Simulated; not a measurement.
Crystal: Hf2H2Pd.

```xyz
5
Lattice="-1.6204 1.6204 6.0309 1.6204 -1.6204 6.0309 1.6204 1.6204 -6.0309" Properties=species:S:1:pos:R:3 pbc="T T T"
Hf    0.0000    0.0000    4.3258
Hf    0.0000    0.0000    7.7360
Pd    0.0000    0.0000    0.0000
H     1.6204    0.0000    3.0155
H     0.0000    1.6204    3.0155
```

The cell comes from a database or a generator and needn't be the stable form of this composition.

Base run:

```yaml
Program: an electronic-structure code
Functional: r2SCAN
Potentials_or_basis: built-in PAW
Cutoff: "500 eV (not typed: the program's choice for these potentials)"
k_mesh: 11 × 11 × 11
Occupations: fermi-dirac, width 0.05 eV
Spin: no spin polarisation
Hubbard_terms: Hf d U = 6 eV, Pd d U = 6 eV
```

Its results: band gap on the k mesh none (metal or under the smearing width); pressure 7.8 GPa; largest force 0.388 eV/Å.

Task: The run is repeated on the same cell with these changes: hubbard terms from Hf d U = 6 eV, Pd d U = 6 eV to none; hubbard projectors from ortho-atomic (the default) to none. What comes out?

Result: Band gap on the k mesh none (metal or under the smearing width); pressure -2.0 GPa; largest force 0.106 eV/Å.

Caveats: spin-orbit coupling is left out, which moves the levels of the heavy elements; the PAW data sets come from PBE, with cores solved anew for the run's functional, which leaves a small shift of forces and pressure; U without spin polarisation on a metal has little footing (some runs); the U is typed as a test and isn't derived for this compound (some runs).

Wall-clock times with 5 atoms in the input: r2SCAN band structure, 68 s; r2SCAN+U band structure, 93 s. They ran on 2 threads of Arm Neoverse N1. Launch command: `dft run input.yaml --threads 2 --pin off --max-ram 5632MiB --backend cpu --events-out ev --progress --plain --runs-dir out`. Each time covers all that its run computed. The hosts were shared with other jobs. The program was a development build.
